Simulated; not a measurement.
Crystal: BaTiO3.

```
Ba Ti O
1.0
     2.82737    1.63238    2.31839
    -2.82737    1.63238    2.31839
     0.00000   -3.26476    2.31839
Ba Ti O
1 1 3
Direct
  0.00000 0.00000 0.00000
  0.48450 0.48450 0.48450
  0.50860 0.01750 0.50860
  0.01750 0.50860 0.50860
  0.50860 0.50860 0.01750
```

Base run:

```yaml
Program: an electronic-structure code
Functional: PBEsol
Potentials_or_basis: all-electron LAPW, scalar-relativistic
Cutoff: 408 eV
Density_cutoff: 1631 eV
Basis_error_allowed: 0.002 eV/atom
k_mesh: 7 × 7 × 7
Occupations: fermi-dirac, width 0.05 eV
Spin: no spin polarisation
```

Its results: band gap on the k mesh 2.45 eV, indirect (least direct gap 2.75 eV); pressure -1.2 GPa; largest force 0.144 eV/Å.

**Question.** The run is repeated on the same cell with these changes: functional from PBEsol to r2SCAN. What comes out?

**Answer.** Band gap on the k mesh 2.85 eV, indirect (least direct gap 3.16 eV); pressure 1.8 GPa; largest force 0.133 eV/Å.

r2SCAN gives the wider gap, since meta-GGAs in the generalised Kohn-Sham scheme recover part of the derivative discontinuity.

Caveats: spin-orbit coupling is left out, which moves the levels of the heavy elements.

A k mesh can miss the band edges.

Not every run made on this cell is shown here.

Wall-clock times with 5 atoms in the input: PBEsol band structure, 47 s; r2SCAN band structure, 52 s. They ran on 4 threads of Intel Xeon at 2.5 GHz (Skylake/Cascade Lake). Each time covers all that its run computed. The hosts were shared, and the program was a development build.
